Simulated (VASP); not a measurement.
# CsCdF3 (Pm-3m) in VASP: notebook

The runs below take CsCdF3 through single point, relaxation of cell and atoms, with PBEsol.

All numbers are computed with VASP 6.6.1; they aren't measurements. Logs are shortened: lines on timing, memory, paths and dates and some standing lists are left out, and cuts for length are marked.

## 1. The cell of the first run

The structure is cubic, space group Pm-3m (No. 221). Conventional cell: a = 4.462 Å, b = 4.462 Å, c = 4.462 Å, α = 90.00°, β = 90.00°, γ = 90.00°. Cs (site symmetry m-3m) has 12 F at 3.15 Å and 8 Cd at 3.86 Å within 4.2 Å. Within 3.0 Å of Cd (site symmetry m-3m) lie 6 F at 2.23 Å. F (site symmetry 4/mmm) has 2 Cd at 2.23 Å within 3.0 Å.

## 2. Single point, PBEsol

INCAR

```
SYSTEM = CsCdF3
PREC = Accurate ; ENCUT = 520
EDIFF = 1E-7 ; ISMEAR = 0
SIGMA = 0.02 ; LREAL = .False.
LASPH = .True. ; NELM = 100
ALGO = Normal ; ISIF = 2
LWAVE = .False. ; LCHARG = .False.
GGA = PS ; NBANDS = 29
```

KPOINTS

```
Automatic mesh
0
Gamma
  6 6 6
  0 0 0
```

POSCAR

```
CsCdF3
1.0
    4.4618430667      0.0000000000      0.0000000000
    0.0000000000      4.4618430667      0.0000000000
    0.0000000000      0.0000000000      4.4618430667
Cs Cd F
1 1 3
Direct
    0.0000000000      0.0000000000      0.0000000000
    0.5000000000      0.5000000000      0.5000000000
    0.0000000000      0.5000000000      0.5000000000
    0.5000000000      0.0000000000      0.5000000000
    0.5000000000      0.5000000000      0.0000000000
```

Potentials or basis: VASP PAW PBE potentials, release 64 (Cs_sv, Cd, F).

Launch:

```console
$ cat potpaw_PBE.64/Cs_sv/POTCAR potpaw_PBE.64/Cd/POTCAR potpaw_PBE.64/F/POTCAR > POTCAR
$ mpirun -np 1 vasp_std > vasp.out
```

OUTCAR:

```text
SYSTEM = CsCdF3
   PREC = Accurate
   ENCUT = 520
   EDIFF = 1E-7
   ISMEAR = 0
   LREAL = .False.
   LASPH = .True.
   NELM = 100
   ISIF = 2
   GGA = PS

 ion  position               nearest neighbor table
   1  0.000  0.000  0.000-
   2  0.500  0.500  0.500-   3 2.23   4 2.23   5 2.23   5 2.23   4 2.23   3 2.23
   3  0.000  0.500  0.500-   2 2.23   2 2.23
   4  0.500  0.000  0.500-   2 2.23   2 2.23
   5  0.500  0.500  0.000-   2 2.23   2 2.23

  LATTYP: Found a simple cubic cell.
 ALAT       =     4.4618430667

  Lattice vectors:

 A1 = (   4.4618430667,   0.0000000000,   0.0000000000)
 A2 = (   0.0000000000,   4.4618430667,   0.0000000000)
 A3 = (   0.0000000000,   0.0000000000,   4.4618430667)

Analysis of symmetry for initial positions (statically):
=====================================================================
 Subroutine PRICEL returns:
 Original cell was already a primitive cell.

 Routine SETGRP: Setting up the symmetry group for a
 simple cubic supercell.

 Subroutine GETGRP returns: Found 48 space group operations
 (whereof 48 operations were pure point group operations)
 out of a pool of 48 trial point group operations.

The static configuration has the point symmetry O_h .

Analysis of symmetry for dynamics (positions and initial velocities):
=====================================================================
 Subroutine PRICEL returns:
 Original cell was already a primitive cell.

 Routine SETGRP: Setting up the symmetry group for a
 simple cubic supercell.

 Subroutine GETGRP returns: Found 48 space group operations
 (whereof 48 operations were pure point group operations)
 out of a pool of 48 trial point group operations.

The dynamic configuration has the point symmetry O_h .

 Subroutine INISYM returns: Found 48 space group operations
 (whereof 48 operations are pure point group operations),
 and found     1 'primitive' translations

----------------------------------------------------------------------------------------

                                     Primitive cell

  volume of cell :      88.8266

  direct lattice vectors                    reciprocal lattice vectors
     4.461843067  0.000000000  0.000000000     0.224122629  0.000000000  0.000000000
     0.000000000  4.461843067  0.000000000     0.000000000  0.224122629  0.000000000
     0.000000000  0.000000000  4.461843067     0.000000000  0.000000000  0.224122629

  length of vectors
     4.461843067  4.461843067  4.461843067     0.224122629  0.224122629  0.224122629

  position of ions in fractional coordinates (direct lattice)
     0.000000000  0.000000000  0.000000000
     0.500000000  0.500000000  0.500000000
     0.000000000  0.500000000  0.500000000
     0.500000000  0.000000000  0.500000000
     0.500000000  0.500000000  0.000000000

  ion indices of the primitive-cell ions
   primitive index   ion index
                 1           1
                 2           2
                 3           3
                 4           4
                 5           5

----------------------------------------------------------------------------------------

 KPOINTS: Automatic mesh

Automatic generation of k-mesh.
 Grid dimensions read from file:
 generate k-points for:    6    6    6

 Generating k-lattice:

  Cartesian coordinates                     Fractional coordinates (reciprocal lattice)
     0.037353772  0.000000000  0.000000000     0.166666667  0.000000000  0.000000000
     0.000000000  0.037353772  0.000000000     0.000000000  0.166666667  0.000000000
     0.000000000  0.000000000  0.037353772     0.000000000  0.000000000  0.166666667

  Length of vectors
     0.037353772  0.037353772  0.037353772

  Shift w.r.t. Gamma in fractional coordinates (k-lattice)
     0.000000000  0.000000000  0.000000000

 Subroutine IBZKPT returns following result:
 ===========================================

 Found     20 irreducible k-points:

 Following reciprocal coordinates:
            Coordinates               Weight
  0.000000  0.000000  0.000000      1.000000
  0.166667  0.000000  0.000000      6.000000
  0.333333  0.000000  0.000000      6.000000
  0.500000  0.000000  0.000000      3.000000
  0.166667  0.166667  0.000000     12.000000
  0.333333  0.166667  0.000000     24.000000
[... 12 lines left out ...]
  0.500000  0.500000  0.333333      6.000000
  0.500000  0.500000  0.500000      1.000000
   k-points           NKPTS =     20   k-points in BZ     NKDIM =     20   number of bands    NBANDS=     29
   number of dos      NEDOS =    301   number of ions     NIONS =      5
   total plane-waves  NPLWV =  46656
   dimension x,y,z NGX =    36 NGY =   36 NGZ =   36
   dimension x,y,z NGXF=    72 NGYF=   72 NGZF=   72
   ions per type =               1   1   3
   NGX,Y,Z   is equivalent  to a cutoff of  13.41, 13.41, 13.41 a.u.
   NGXF,Y,Z  is equivalent  to a cutoff of  26.83, 26.83, 26.83 a.u.
 SYSTEM =  CsCdF3
   PREC   = accura    normal or accurate (medium, high low for compatibility)
   ISTART =      0    job   : 0-new  1-cont  2-samecut
   ICHARG =      2    charge: 1-file 2-atom 10-const
   ISPIN  =      1    spin polarized calculation?
   LNONCOLLINEAR =      F non collinear calculations
   LSORBIT =      F    spin-orbit coupling
   LASPH  =      T    aspherical Exc in radial PAW
   ENCUT  =  520.0 eV  38.22 Ry    6.18 a.u.   8.30  8.30  8.30*2*pi/ulx,y,z
   NELM   =    100;   NELMIN=  2; NELMDL= -5     # of ELM steps
   EDIFF  = 0.1E-06   stopping-criterion for ELM
   LREAL  =      F    real-space projection
   EDIFFG = 0.1E-05   stopping-criterion for IOM
   NSW    =      0    number of steps for IOM
   IBRION =     -1    ionic relax: 0-MD 1-quasi-New 2-CG
   NFREE  =      0    steps in history (QN), initial steepest desc. (CG)
   ISIF   =      2    stress and relaxation
   ISYM   =      2    0-nonsym 1-usesym 2-fastsym
   POTIM  = 0.5000    time-step for ionic-motion
   TEBEG  =    0.0;   TEEND  =   0.0 temperature during run
   PSTRESS=    0.0 pullay stress
   NELECT =      42.0000    total number of electrons
   NUPDOWN=      -1.0000    fix difference up-down
   EMIN   =  10.00;   EMAX   =-10.00  energy-range for DOS
   EFERMI =   0.00;   METHOD = LEGACY
   ISMEAR =     0;   SIGMA  =   0.02  broadening in eV -4-tet -1-fermi 0-gaus
   EFERMI_NEDOS =   21; number of points for ismear=-14 and -15
   IALGO  =     38    algorithm
   IMIX   =      4    mixing-type and parameters
     AMIX     =   0.40;   BMIX     =  1.00
     AMIX_MAG =   1.60;   BMIX_MAG =  1.00
  volume/ion in A,a.u.               =      17.77       119.89
  Fermi-wavevector in a.u.,A,eV,Ry     =   1.275392  2.410141 22.131568  1.626624
  Thomas-Fermi vector in A             =   2.408107
   LORBIT       =      0    0 simple, 1 ext, 2 COOP (PROOUT), +10 PAW based schemes
   GGA     = PS    functional components
   LHFCALC =     F    Hartree Fock is set to
   AEXX    =    0.0000 exact exchange contribution
   IVDW    =     0    specifies the selected vdW correction
   LEPSILON=     F    determine dielectric tensor
   LRPA    =     F    only Hartree local field effects (RPA)
 non-spin polarized calculation
 Gauss-broadening in eV      SIGMA  =   0.02
  energy-cutoff  :      520.00
  volume of cell :       88.83
 maximum number of plane-waves:      2440
 NGX is ok and might be reduce to    36
   NGX = 17   NGY = 17   NGZ = 17

 number of electron      42.0000005 magnetization

 Free energy of the ion-electron system (eV)
  ---------------------------------------------------
  ext. energy  EPLUGINS =         0.00000000
  ---------------------------------------------------
  free energy    TOTEN  =       -20.21443513 eV

  energy without entropy =      -20.21443513  energy(sigma->0) =      -20.21443513

 E-fermi :  -0.9250     XC(G=0):  -9.8242

 val. band max:       -1.0235211155   @ k =   0.5000   0.5000   0.5000
 cond. band min:       2.1740452557   @ k =   0.0000   0.0000   0.0000
 fundamental gap:      3.1975663712
 Fermi energy:        -0.9250494856

 k-point     1 :       0.0000    0.0000    0.0000
  band No.  band energies     occupation
      1     -21.5976      2.00000
      2     -21.2325      2.00000
      3     -21.2325      2.00000
      4     -19.0658      2.00000
      5      -6.2208      2.00000
      6      -6.2208      2.00000
[... 21 lines left out ...]
     28       9.1741      0.00000
     29      11.4182      0.00000

 k-point     2 :       0.1667    0.0000    0.0000
  band No.  band energies     occupation
      1     -21.5641      2.00000
      2     -21.2387      2.00000
      3     -21.2325      2.00000
      4     -19.0779      2.00000
      5      -6.3547      2.00000
      6      -6.3252      2.00000
[... 21 lines left out ...]
     28       9.2355      0.00000
     29      11.6042      0.00000

 k-point     3 :       0.3333    0.0000    0.0000
  band No.  band energies     occupation
      1     -21.4853      2.00000
      2     -21.2611      2.00000
      3     -21.2307      2.00000
      4     -19.1023      2.00000
      5      -6.8707      2.00000
      6      -6.4397      2.00000
[... 21 lines left out ...]
     28       9.3704      0.00000
     29      12.1261      0.00000

 k-point     4 :       0.5000    0.0000    0.0000
  band No.  band energies     occupation
      1     -21.4319      2.00000
      2     -21.2860      2.00000
      3     -21.2301      2.00000
      4     -19.1145      2.00000
      5      -7.1143      2.00000
      6      -6.4839      2.00000
[... 469 lines left out ...]
     28      10.9817      0.00000
     29      11.3883      0.00000

 k-point    19 :       0.5000    0.5000    0.3333
  band No.  band energies     occupation
      1     -21.2694      2.00000
      2     -21.2515      2.00000
      3     -21.2515      2.00000
      4     -19.1042      2.00000
      5      -7.2646      2.00000
      6      -7.1101      2.00000
[... 21 lines left out ...]
     28      11.6409      0.00000
     29      11.6412      0.00000

 k-point    20 :       0.5000    0.5000    0.5000
  band No.  band energies     occupation
      1     -21.2505      2.00000
      2     -21.2505      2.00000
      3     -21.2505      2.00000
      4     -19.0953      2.00000
      5      -7.2639      2.00000
      6      -7.2639      2.00000
[... 21 lines left out ...]
     28      11.7937      0.00000
     29      12.2410      0.00000

------------------------ aborting loop because EDIFF is reached ----------------------------------------

  FORCE on cell =-STRESS in cart. coord.  units (eV):
  Direction    XX          YY          ZZ          XY          YZ          ZX
  --------------------------------------------------------------------------------------
  -------------------------------------------------------------------------------------
  Total        0.2232767      0.2232767      0.2232767     -0.0000000      0.0000000     -0.0000000
  in kB        4.0272743      4.0272743      4.0272743     -0.0000000      0.0000000     -0.0000000
  external PRESSURE =       4.0272743 kB  Pullay stress =       0.0000000 kB

 VOLUME and BASIS-vectors are now :
 -----------------------------------------------------------------------------
  energy-cutoff  :      520.00
  volume of cell :       88.83
      direct lattice vectors                 reciprocal lattice vectors
     4.461843067  0.000000000  0.000000000     0.224122629  0.000000000  0.000000000
     0.000000000  4.461843067  0.000000000     0.000000000  0.224122629  0.000000000
     0.000000000  0.000000000  4.461843067     0.000000000  0.000000000  0.224122629

 POSITION                                       TOTAL-FORCE (eV/Angst)
 -----------------------------------------------------------------------------------
      0.00000      0.00000      0.00000         0.000000      0.000000      0.000000
      2.23092      2.23092      2.23092         0.000000      0.000000      0.000000
      0.00000      2.23092      2.23092         0.000000      0.000000      0.000000
      2.23092      0.00000      2.23092         0.000000      0.000000      0.000000
      2.23092      2.23092      0.00000         0.000000      0.000000      0.000000
 -----------------------------------------------------------------------------------
    total drift:                                0.000000      0.000000      0.000000

  FREE ENERGIE OF THE ION-ELECTRON SYSTEM (eV)
  ---------------------------------------------------
  free  energy   TOTEN  =       -20.2144351260 eV

  energy  without entropy=      -20.2144351260  energy(sigma->0) =      -20.21443513
```

It took 48 s on 1 thread of Intel Xeon Platinum 8488C (Sapphire Rapids), shared host; peak memory 0.22 GiB.

What came out:

* Free energy: -20.2144 eV
* Pressure: 0.4 GPa
* Band gap on the k mesh: 3.20 eV (least direct gap 4.37 eV)

Caveat: the PAW data sets were made with another functional, which shifts forces and pressure a little; spin-orbit coupling is left out, which moves the levels of the heavy elements. A k mesh can miss the band edges.

(Continued in part 2 of 2.)
